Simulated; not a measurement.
# Sc2Co: do energies and stresses tell the same story?

Method: DFT PBE, scalar-relativistic, plane waves, PAW.

Settings: cutoff 420 eV, Γ-centred mesh 8×8×8 on the computed 6-atom cell, Gaussian smearing of 0.10 eV; no spin polarisation.

Relaxed cell: I4/mcm, a = 6.302 Å, b = 6.302 Å, c = 5.632 Å, α = 90.00°, β = 90.00°, γ = 90.00°, 6 atoms in the primitive cell. Whether it is the stable form of this composition wasn't checked.

Energies at zero smearing and pressures from the stress tensor, at volumes with shape and atoms relaxed:
| V (Å³/atom) | E − E(first) (meV/atom) | P (GPa) |
| --- | --- | --- |
| 16.403 | 0.00 | 13.87 |
| 16.962 | -40.73 | 9.62 |
| 17.521 | -67.63 | 5.94 |
| 18.080 | -82.53 | 2.74 |
| 18.640 | -87.03 | -0.03 |
| 19.199 | -82.52 | -2.44 |
| 19.758 | -70.20 | -4.52 |
| 20.504 | -43.44 | -6.86 |

Q: Check P = −dE/dV between neighbouring volumes, and get the bulk modulus from the pressures alone.

A: With 1 eV/Å³ = 160.2 GPa:
```csv
middle V (Å³/atom),−ΔE/ΔV (GPa),mean P (GPa)
16.682,11.671,11.748
17.242,7.706,7.780
17.801,4.269,4.339
18.360,1.291,1.354
18.919,-1.294,-1.236
19.478,-3.529,-3.479
20.131,-5.751,-5.688
```

The two differ by 0.08 GPa at most. The mean of two end pressures misses the average over a step by about ΔV² P″/12, up to 0.05 GPa here; with that taken off 0.03 GPa remains. The stress is the derivative of the free energy, not of the energy at zero smearing, and with free energies 0.01 GPa remains. Around V = 18.640 Å³/atom, the two neighbours give B = −V ΔP/ΔV = 18.640 × 5.18 / 1.118 = 86.3 GPa, against B0 = 86.0 GPa from the Birch–Murnaghan fit of the energies.

Spin polarisation was left out, and a magnetic state may lie lower.

A ferromagnetic start lost its moments in a first run, so spin was left out; other magnetic orders weren't tried.

Cost: 9 runs of about 13 core-minutes in all, on Intel Xeon Platinum 8488C (Sapphire Rapids) (shared hosts).